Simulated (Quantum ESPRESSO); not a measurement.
# TaC in Quantum ESPRESSO: the effect of functional

TaC:

```
CELL_PARAMETERS angstrom
0.00000 2.22300 2.22300
2.22300 0.00000 2.22300
2.22300 2.22300 0.00000
ATOMIC_POSITIONS crystal
Ta 0.00000 0.00000 0.00000
C 0.50000 0.50000 0.50000
```

Alike in all runs:

```yaml
Program: Quantum ESPRESSO 7.5
Task: band structure
Potentials_or_basis: SG15 PBE 1.2
Cutoff: 1197 eV
Density_cutoff: 4789 eV
k_mesh: 10 × 10 × 10
Occupations: fermi-dirac, width 0.05 eV
Spin: no spin polarisation
```

Q: One run gave: pressure 13.7 GPa. Which functional did it use?
A. PBEsol
B. optB88-vdW
C. AM05
D. HLE16
E. RPBE

A: E.

```tsv
functional	pressure (GPa)
LDA	-12.3
PBEsol	-2.4
RPBE	13.7
AM05	-3.7
HLE16	-48.7
optB88-vdW	1.9
```

Caveats: the potentials were made for another functional, which shifts forces and pressure; the cell as given lies far from equilibrium (some runs); the potentials were made for a functional far from this one (some runs).

Runs at the PBE level aren't shown here.

Time and hardware: 6 timed runs behind this (inputs of 2 atoms) took 46 s to 3.5 min of wall time each (median 47 s), on one thread of AMD EPYC 7B13 (Zen 3). The hosts were shared with other jobs, which can slow a run.
